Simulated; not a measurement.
GdZn:

```
Gd Zn
1.0
     3.61800    0.00000    0.00000
     0.00000    3.61800    0.00000
     0.00000    0.00000    3.61800
Gd Zn
1 1
Direct
  0.00000 0.00000 0.00000
  0.50000 0.50000 0.50000
```

Base run:

| Item | Value |
| --- | --- |
| Program | unnamed code |
| Functional | LDA |
| Potentials or basis | all-electron LAPW, scalar-relativistic |
| Cutoff | 197 eV |
| Density cutoff | 789 eV |
| Basis error allowed | 0.001 eV/atom |
| k mesh | 7 × 7 × 7 |
| Occupations | fermi-dirac, width 0.05 eV |
| Spin | collinear spin, ferromagnetic start |
| Starting moments | [7.0, 0.0] μB |

Its results: pressure -6.0 GPa; net moment 7.34 μB per cell; site moments Gd +7.16; Zn +0.04 μB.

Q: The run is repeated on the same cell with these changes: functional from LDA to r2SCAN. What comes out?

A: Pressure -1.6 GPa; net moment 7.63 μB per cell; site moments Gd +7.39; Zn +0.03 μB.

Caveats: an open f shell can end in a state above the lowest.

Not every run made on this cell is shown here.

Wall-clock times with 2 atoms in the input: LDA band structure, 25 s; r2SCAN band structure, 42 s. They ran on 2 threads of Arm Neoverse N1. Each time covers all that its run computed. The hosts were shared, and the program was a development build.
